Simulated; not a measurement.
Cs2PSe5 (P-1) from a database structure, relaxed with r2SCAN. Space group P-1 (No. 2), triclinic; conventional cell a = 7.501 Å, b = 7.627 Å, c = 10.323 Å, α = 85.6°, β = 87.8°, γ = 85.2°, 36.66 Å³ an atom. Around Cs lie 9 Se at 3.72–4.22 Å; around Cs lie 9 Se at 3.65–4.12 Å; around P lie 4 Se at 2.17–2.34 Å; around Se lie 1 P at 2.17 Å and 4 Cs at 3.77–4.12 Å; around Se lie 1 Se at 2.32 Å and 1 P at 2.34 Å and 3 Cs at 3.77–4.22 Å; around Se lie 1 P at 2.17 Å and 4 Cs at 3.65–3.88 Å; around Se lie 2 Se at 2.32–2.44 Å and 2 Cs at 3.81–3.84 Å; around Se lie 1 P at 2.19 Å and 5 Cs at 3.73–3.96 Å.

4 runs of the program on this cell differ in the functional (and in the settings that go with it). Levels are in eV from each run's valence top; v1 is the last filled band, c1 the first empty one.

Run A, mean stress +1.0 GPa (compression positive):

| point | v4 | v3 | v2 | v1 | c1 | c2 |
| --- | --- | --- | --- | --- | --- | --- |
| Γ | -0.32 | -0.26 | -0.12 | -0.02 | 1.67 | 1.97 |
| X | -0.50 | -0.31 | -0.18 | -0.07 | 1.78 | 2.24 |
| Y | -0.26 | -0.24 | -0.15 | 0.00 | 1.67 | 1.99 |

Run B, mean stress 0.0 GPa (compression positive):

| point | v4 | v3 | v2 | v1 | c1 | c2 |
| --- | --- | --- | --- | --- | --- | --- |
| Γ | -0.34 | -0.26 | -0.13 | -0.02 | 1.91 | 2.30 |
| X | -0.52 | -0.32 | -0.18 | -0.08 | 2.03 | 2.52 |
| Y | -0.27 | -0.25 | -0.15 | 0.00 | 1.91 | 2.31 |

Run C, mean stress -0.1 GPa (compression positive):

| point | v4 | v3 | v2 | v1 | c1 | c2 |
| --- | --- | --- | --- | --- | --- | --- |
| Γ | -0.38 | -0.28 | -0.15 | -0.04 | 3.23 | 3.60 |
| X | -0.55 | -0.36 | -0.22 | -0.10 | 3.37 | 3.91 |
| Y | -0.30 | -0.25 | -0.18 | 0.00 | 3.23 | 3.62 |

Run D, mean stress 0.0 GPa (compression positive):

| point | v4 | v3 | v2 | v1 | c1 | c2 |
| --- | --- | --- | --- | --- | --- | --- |
| Γ | -0.37 | -0.27 | -0.14 | -0.04 | 2.52 | 2.89 |
| X | -0.54 | -0.35 | -0.21 | -0.10 | 2.66 | 3.19 |
| Y | -0.29 | -0.25 | -0.17 | 0.00 | 2.52 | 2.92 |

Q: Match the runs to PBE, r2SCAN, HSE06, PBE0.

A: A is PBE, B is r2SCAN, C is PBE0, D is HSE06. In order of the gap: PBE 1.55, r2SCAN 1.82, HSE06 2.42, PBE0 3.12 eV.

No spin polarisation and no zero-point or thermal motion.

Spin-orbit coupling is left out.

The stress of a hybrid is loosely converged in these runs.

The meshes of the hybrids are coarse, so their gaps aren't converged to the digits shown.

Wall-clock times with 16 atoms in the input: r2SCAN single point, 26 s; PBE band structure, 32 s; PBE relaxation, 48 s; r2SCAN relaxation, 50 s; HSE06 single point, 2.6 min; PBE0 single point, 4.3 min. They ran on one NVIDIA H100 GPU, with 2 threads of AMD EPYC 7R13 (Zen 3). Each time covers all that its run computed. The hosts were shared, and the program was a development build.
